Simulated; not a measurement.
Space group I4/mmm (No. 139). a = 3.990 Å, b = 3.990 Å, c = 15.307 Å, α = 90.00°, β = 90.00°, γ = 90.00°
```tsv
atom	site	symmetry	x	y	z
Y	4e	4mm	0.0000	0.0000	0.3260
Ti	4c	mmm.	0.0000	0.5000	0.0000
Ge	4e	4mm	0.0000	0.0000	0.1222
```

Equation of state of this YTiGe structure (not necessarily the ground state), with shape and atoms relaxed at each volume where symmetry leaves them free. It has no gap at any of these volumes. The calculation used DFT PBEsol, scalar-relativistic, plane waves, PAW.

Settings: cutoff 420 eV, Γ-centred mesh 12×12×12 on the computed 6-atom cell, Gaussian smearing of 0.10 eV; no spin polarisation.

| V (Å³/atom) | E − E(largest V) (meV/atom) | P (GPa) |
| --- | --- | --- |
| 19.093 | 4.41 | 6.32 |
| 19.702 | -12.91 | 2.92 |
| 20.311 | -18.31 | 0.00 |
| 20.921 | -13.51 | -2.50 |
| 21.530 | 0.00 | -4.62 |

Q: Fit a third-order Birch–Murnaghan equation to E(V).

A: V0 = 20.31 Å³/atom, B0 = 89 GPa, B0' = 4.2.

Spin polarisation was left out, and a magnetic state may lie lower.

Wall-clock times with 6 atoms in the input, where recorded: PBEsol cell relaxation, 3.8 min; PBEsol fixed-volume relaxation (4 runs), 3.5 to 4.2 min each. They ran on one thread of Arm Neoverse V1 or Arm Neoverse V2. This isn't a like-for-like benchmark. The hosts were shared, and the program was a development build.
